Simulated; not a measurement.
# Run on LiMnSe₂ (P3m1) — anisotropy by the force theorem

Theory: DFT, LDA, PAW with the program's default frozen-core files, scalar-relativistic.

Command: `dft run input.yaml --threads 2 --pin off --max-ram 6144MiB --backend cpu --events-out ev --progress --plain --runs-dir out`

```yaml
crystal:
  lattice:
    - [3.9934220866, 0.0, 0.0]
    - [-1.9967110433, 3.458404975, 0.0]
    - [0.0, 0.0, 6.571191]
  atoms:
    - { symbol: Li, position: [0.0, 0.0, 0.8227] }
    - { symbol: Mn, position: [0.3333333333, 0.6666666667, 0.341646], spin: 3.5 }
    - { symbol: Se, position: [0.3333333333, 0.6666666667, 0.990595] }
    - { symbol: Se, position: [0.6666666667, 0.3333333333, 0.493259] }
magnetization:
  spin_polarized: true
kpoints:
  mp_grid: { grid: [7, 7, 4] }
scf:
  occupations: { method: fermi_dirac, width: 0.025 }
  lower_state_search: "off"
hamiltonian:
  xc: lda
  pseudopotentials: { kind: paw }
output:
  eigenvalues: false
  eigenstates:
    nscf_kmesh: { grid: [10, 10, 5] }
    top_band: c64
    magnetocrystalline_anisotropy:
      directions: [[0.0, 0.0, 1.0], [1.0, 0.0, 0.0], [0.8660254, 0.5, 0.0]]
  write_density: true
  write_potential: true
  elf: true
  volumetric_format: npy
```

The program prints:

```
settings of this run that can trade accuracy for cost: output.eigenvalues: false. Do not mix this run's numbers with those of runs without the same settings; the input reference describes each key
Engine: dft
Pseudopotentials: kind: paw
Pseudopotential: Li, paw, valence charge 3, recommended cutoff 420 eV (normal), Li.paw
Pseudopotential: Mn, paw, valence charge 15, recommended cutoff 420 eV (normal), Mn.paw
Pseudopotential: Se, paw, valence charge 16, recommended cutoff 420 eV (normal), Se.paw
Functional definition: SPW92
  exchange = slater_x
  correlation = pw_c
Crystal: 4 atoms, lattice volume = 90.754 Å³
Basis set: ecut = 420 eV, 1761 PW (Γ)
Bands: 33, of which v1, the nominal top of the filled ones, is band 25 counted from 1 (24 counted from 0)
Symmetry: 6 space group operations
Space group: P3m1 (ITA 156), of the structure as read, at distance tolerance 4.5e-5 Å
Magnetic group: BNS 156.49 (UNI 1279), of the structure as read, at distance tolerance 4.5e-5 Å
k-points: 28 of 196 (time reversal used)
Non-local potential: Li, projectors of the file, l = 0: 3, l = 1: 2, l = 2: 1
Non-local potential: Mn, projectors of the file, l = 0: 3, l = 1: 2, l = 2: 3, l = 3: 1
Non-local potential: Se, projectors of the file, l = 0: 2, l = 1: 2, l = 2: 3, l = 3: 1
PAW form: soft (Blöchl's): semilocal exchange-correlation on the pseudo side does not see the compensation charge
PAW frozen core: Mn, regenerated for the run's functional, and the local potential with it (the file was generated under x = pbe(κ = 0.804, μ = 0.2195149727645171), c = pbe(β = 0.06672455060314922))
PAW frozen core: Se, regenerated for the run's functional, and the local potential with it (the file was generated under x = pbe(κ = 0.804, μ = 0.2195149727645171), c = pbe(β = 0.06672455060314922))
PAW one-centre angular grid: Li, 110 points (default); XC on 64 Gauss nodes
PAW one-centre angular grid: Mn, 590 points (default); XC on 64 Gauss nodes
PAW one-centre angular grid: Se, 590 points (default); XC on 64 Gauss nodes
Initial density: superposition of atomic densities (chi_scale 0.1, normalization cell, long waves kept (reshape's long-wave potential 0.07 eV rms))
Starting moments: Σ|m| = 3.5 μB on 1 of 4 sites
Initial wavefunctions: pseudopotential atomic-orbital guess
Functional: x = slater, c = lda
SCF iter   1: F=—  HF=-14816.757744 eV  |F-HF|=—  |Δ(HF+E_count)|=         —  Δρ=2.34e-1 (↑7.72e-2 ↓2.34e-1)  dr2=1.14e2  dr2_m=5.56e0  M=1.090 μB ∫|m|=1.250 μB  β_m=0.30  ethr=3.10e-3  ⟨swp⟩=5.7  Hψ=7097  notcnv=0
preconditioner: auto → Resta (q_TF=auto, 2.470 Å⁻¹)  ε∞=4.8  [insulator: Δε(μ)=0.063 eV  Ē_g=8.971 eV  σ=0.025 eV  W_gap=0.55  n_scr=22 (ndim 8)  ℏωp=17.4 eV  f_vac=0.000  D(μ)=2.38/eV (n_scr^D=22)  ε∞_Penn≈4.8]
spin=Collinear: Resta preconditioning applied to the charge; magnetization (m = ρ↑ − ρ↓) channel mixes plain (no charge-response kernel on spin).
SCF iter   2: F=—  HF=-14819.830799 eV  |F-HF|=—  |Δ(HF+E_count)|=    3.07e0  Δρ=1.62e-1 (↑1.62e-1 ↓8.42e-2)  dr2=6.24e1  dr2_m=1.35e0  M=3.305 μB ∫|m|=3.336 μB  β_m=0.30  ethr=3.10e-3  ⟨swp⟩=4.4  Hψ=4803  notcnv=0  defer=133
[...]
SCF iter  11: F=—  HF=-14810.955804 eV  |F-HF|=—  |Δ(HF+E_count)|=   1.15e-5  Δρ=4.49e-5 (↑4.49e-5 ↓4.21e-5)  dr2=1.14e-5  dr2_m=7.93e-8  M=4.000 μB ∫|m|=4.208 μB  β_m=0.93  ethr=3.48e-7  ⟨swp⟩=1.0  Hψ=1675  notcnv=0  defer=173
[...]
Magnetocrystalline anisotropy: 0 of 58 k-points coupled
Magnetocrystalline anisotropy: 58 of 58 k-points coupled
SCF converged after 14 iterations
Magnetization: 4.0000 μB (27.0000 up, 23.0000 down)
Absolute magnetization: 4.2032 μB (∫|ρ↑−ρ↓|, with the PAW one-centre terms)
Spin contamination: 0.2180 ħ² per cell (⟨S²⟩ above its minimum at these occupations)
Per-site moments (μB) at R_I (Å): [(0.013858406101939594, 1.054339961482876), (3.5046364832730363, 0.9515645583431628), (-0.04898456243818658, 0.9515645583431628), (-0.018735947596090437, 1.036054865164788)]
Free energy (F): -14810.955794 eV
Harris-Foulkes:  -14810.955794 eV  (|F-HF|=6.66e-8)
Internal energy: -14810.952132 eV  (E = F + TS)
E sigma→0 (E₀):  -14810.953963 eV
Entropy (-TS):   -0.003662 eV (-0.915 meV/atom)
Fermi energy:    5.828310 eV
--- Per-component energies (eV) ---
  E_band       = -1270.910886
  E_kinetic    = 558.951913
  E_local      = -8303.835696  (includes V_loc(G=0)·N_el)
  E_nonlocal   = -959.427826
  E_hartree    = 3836.484559
  E_xc         = -327.400064
  E_vxc        = -351.837132  (∫ρ·V_xc dr)
  E_paw        = -4918.099927  (= ΣΔE_a)
  E_vpaw       = 112.261499  (= ΣTr[D̂ρ^β])
  E_aug_tail   = -0.001179  (compensation charges beyond the density's cutoff)
  E_ewald      = -4702.442592
  E_core_change = 4.818678  (= ΣΔE_core)
  E_smearing   = -0.003662  (= −TS)
  E_closure    = 0.000000  (closes the sum)
  Σ components = -14810.955794   (vs F -14810.955794, Δ=0.00e0)
--- Band table (eV; the first three rows and the last of 56) ---
  k-point 0 ↑: bands = ["-74.7222", "-43.8655", "-43.8655", "-43.7311", "-41.7431", "-41.7431", "-41.7207", "-41.7207", "-41.7124", "-40.8359", "-40.8282", "-40.8282", "-40.8170", "-40.8170", "-38.6438", "-7.3742", "-6.1106", "1.5919", "2.0989", "2.0989", "2.6236", "3.2894", "3.2894", "5.6727", "5.6727", "6.6359", "6.6359", "6.7307", "8.0425", "10.6622", "12.6613", "12.6613", "13.1338"]
  k-point 1 ↑: bands = ["-74.7222", "-43.8655", "-43.8655", "-43.7311", "-41.7431", "-41.7431", "-41.7208", "-41.7208", "-41.7124", "-40.8359", "-40.8282", "-40.8282", "-40.8170", "-40.8170", "-38.6438", "-7.3409", "-6.1648", "1.6789", "2.0976", "2.0976", "2.7369", "3.2801", "3.2801", "5.7430", "5.7430", "5.9895", "6.5873", "6.5873", "8.6680", "10.9368", "12.3503", "12.3503", "12.8843"]
  k-point 2 ↑: bands = ["-74.7222", "-43.8655", "-43.8655", "-43.7311", "-41.7431", "-41.7431", "-41.7208", "-41.7208", "-41.7124", "-40.8359", "-40.8282", "-40.8282", "-40.8170", "-40.8170", "-38.6438", "-7.3047", "-6.2217", "1.7585", "2.0964", "2.0964", "2.8962", "3.2711", "3.2711", "5.4426", "5.8230", "5.8230", "6.5288", "6.5288", "9.0296", "11.3017", "12.1257", "12.1257", "12.7564"]
  k-point 27 ↓: bands = ["-70.8391", "-41.7502", "-41.7500", "-41.7241", "-41.7232", "-41.7134", "-40.8640", "-40.8410", "-40.8409", "-40.8277", "-40.8275", "-40.0585", "-40.0237", "-40.0210", "-38.6271", "-6.6634", "-5.8066", "1.6808", "2.3987", "2.7317", "3.7312", "3.9828", "4.7642", "6.4040", "6.8226", "7.2541", "7.4196", "7.6802", "11.1037", "11.5941", "11.9316", "13.0271", "13.8468"]
settings of this run that can trade accuracy for cost: output.eigenvalues: false. Do not mix this run's numbers with those of runs without the same settings; the input reference describes each key
```

magnetocrystalline_anisotropy.tsv:

```
# direction_x	direction_y	direction_z	energy_mev	energy_tetrahedra_mev	beyond_first_order_mev	atom_0_mev	atom_1_mev	atom_2_mev	atom_3_mev	orbital_0_along_direction_mub	orbital_1_along_direction_mub	orbital_2_along_direction_mub	orbital_3_along_direction_mub
# format = dft-magnetocrystalline-anisotropy/3
# nscf_kmesh_grid = 10 10 5
# nscf_kmesh_shift = 0 0 0
# n_bands = 89
# occupation_method = fermi_dirac
# smearing_width_ev = 0.025
# xc_rung = lda
# a1_ang = 3.9934 0 0
# a2_ang = -1.9967 3.4584 0
# a3_ang = 0 0 6.5712
# atom = 0 Li -1.8504e-17 -2.313e-17 0.8227
# atom = 1 Mn 0.33333 0.66667 0.34165
# atom = 2 Se 0.33333 0.66667 0.9906
# atom = 3 Se 0.66667 0.33333 0.49326
# kernel_functional = own
# kernel_scale = 1.0267
# goldstone_residual = 0.0088097
# bands_end_over_fermi_ev = 38.777
# easy_direction_run = 2
# easy_direction_tetrahedra = 1
0	0	1	0	0	0.00019672	0	0	0	0	0.00016364	-0.0042642	-0.026205	-0.0024733
1	0	0	-0.46622	-0.38253	0.00036844	5.4605e-05	0.11786	0.021044	-0.66276	0.00018936	0.054447	-0.015495	-0.013187
0.86603	0.5	0	-0.46696	-0.37708	0.00036989	5.4454e-05	0.11819	0.019999	-0.66381	0.00018754	0.054468	-0.015507	-0.013198
```

Site moments (μB): Li1 0.01, Mn2 3.50, Se3 -0.05, Se4 -0.02. Cell moment 4.00 μB.

The magnetic group in the log treats spin as a scalar label, without spin–orbit coupling.

The PAW files were made with PBE; the program remakes their cores once for the run's functional and then keeps them frozen. The runs typed with the search for lower states off end where their start leads. None of this fixes the real material's magnetic order: only patterns that fit the cell were computed, without spin fluctuations and on one mesh and smearing, with a functional that can overstate moments.

It took 25 s on 2 threads of AMD EPYC 9R45 96-Core Processor (Zen 5) (shared host), peak memory 0.82 GiB.
